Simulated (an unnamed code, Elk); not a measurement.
**Deep levels in TlF**

```
Tl F
1.0
     0.00000    2.74750    3.04000
     2.59000    0.00000    3.04000
     2.59000    2.74750    0.00000
Tl F
1 1
Direct
  0.00000 0.00000 0.00000
  0.50000 0.50000 0.50000
```

Atom numbers follow the list: Tl1, F2.

The geometry is COD entry 1010462, unchecked; take it as a test cell. It is an old determination, and later ones may differ.

Theory: Elk 11.2.3 with local patches, DFT, PBE, all-electron APW+lo, Dirac cores, scalar-relativistic bands.

The runs use a Γ-centred 8×8×8 k mesh, Fermi–Dirac smearing of 0.0272 eV, R·Kmax = 8 on the mean sphere radius, lmax = 10, no spin polarisation; the unnamed code's LAPW agrees with Elk's plain run of this crystal within 0.15 eV in the gap (where the two part, Elk's levels and gaps are left out).

Levels are Kohn–Sham eigenvalues in eV below the valence-band top. Cores are solved by the Dirac equation on point nuclei, without Breit or QED terms; the bands are scalar-relativistic. These are initial-state values: measured binding energies are usually larger (except deep s levels of the heaviest atoms), while splittings and shifts carry over better.

Tl1 (sphere radius 2.63 bohr, 79.13 e inside): 1s 85486.3, 2s 15203.2, 2p1/2 14590.9, 2p3/2 12524.8, 3s 3624.2, 3p1/2 3348.7, 3p3/2 2889.4, 3d3/2 2435.9, 3d5/2 2337.8, 4s 804.55, 4p1/2 685.92, 4p3/2 574.23, 4d3/2 380.97, 4d5/2 360.13, 4f5/2 110.65, 4f7/2 106.05, 5s 124.80
F2 (sphere radius 1.88 bohr, 8.77 e inside): 1s 653.13

Task: What are the spin–orbit splittings of the core shells of Tl1?

Result: 2p 2066.1 eV, 3p 459.3 eV, 3d 98.1 eV, 4p 111.7 eV, 4d 20.8 eV, 4f 4.6 eV.

Shifts from these values (positive: deeper below the valence-band top) under changes of the run:

```tsv
change	Tl1 1s (eV)	Tl1 5s (eV)	F2 1s (eV)
volume scaled by 0.96	+0.07	+0.08	+0.22
functional revPBE	?	+0.02	+0.32
functional LDA	-67.74	+0.04	-4.51
volume scaled by 1.02	-0.03	-0.03	?
volume scaled by 0.98	+0.04	+0.04	+0.11
volume scaled by 1.04	-0.06	-0.06	-0.20
```

Task: Give the missing entry: row "functional revPBE", column "Tl1 1s (eV)".

Result: +2.02.

Task: What belongs in the row "volume scaled by 1.02", column "F2 1s (eV)"?

Result: -0.10.

Wall times with 2 atoms in the input: unnamed code, 46 s, on one thread of Intel Xeon Platinum 8259CL (Skylake/Cascade Lake), where recorded. The times give a sense of scale. Some hosts were shared, so the times are rough. The unnamed code was a development build.
